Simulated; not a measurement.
# TiPd: the effect of functional

TiPd:

```
Pd Ti
1.0
     2.77667    0.00000    0.00000
     0.00000    2.77667    0.00000
     0.00000    0.00000    3.81352
Pd Ti
1 1
Direct
  0.50000 0.50000 0.50000
  0.00000 0.00000 0.00000
```

The cell comes from a database or a generator and needn't be the stable form of this composition.

The cell isn't the ideal one: volume scaled by 0.96.

Alike in all runs:

```yaml
Program: an electronic-structure code
Task: single point
Potentials_or_basis: built-in PAW
k_mesh: 9 × 9 × 7
Occupations: fermi-dirac, width 0.05 eV
Spin: no spin polarisation
```

One run gave: pressure -2.4 GPa. Which functional did it use?
A. PBEsol
B. r2SCAN
C. LDA

C.

| functional | cutoff | pressure (GPa) |
| --- | --- | --- |
| LDA | 420 eV (not typed: the program's choice for these potentials) | -2.4 |
| PBEsol | 420 eV (not typed: the program's choice for these potentials) | 3.1 |
| r2SCAN | 500 eV (not typed: the program's choice for these potentials) | 7.4 |

Caveats: the PAW data sets come from PBE, with cores solved anew for the run's functional, which leaves a small shift of forces and pressure.

Runs at the PBE level aren't shown here.

Wall times with 2 atoms in the input: LDA single point, 1.9 s; PBEsol single point, 2.4 s; r2SCAN single point, 4.3 s. They ran on one thread of Intel Xeon at 2.3 GHz. Each time covers all that its run computed. The hosts were shared with other jobs. The program was a development build.
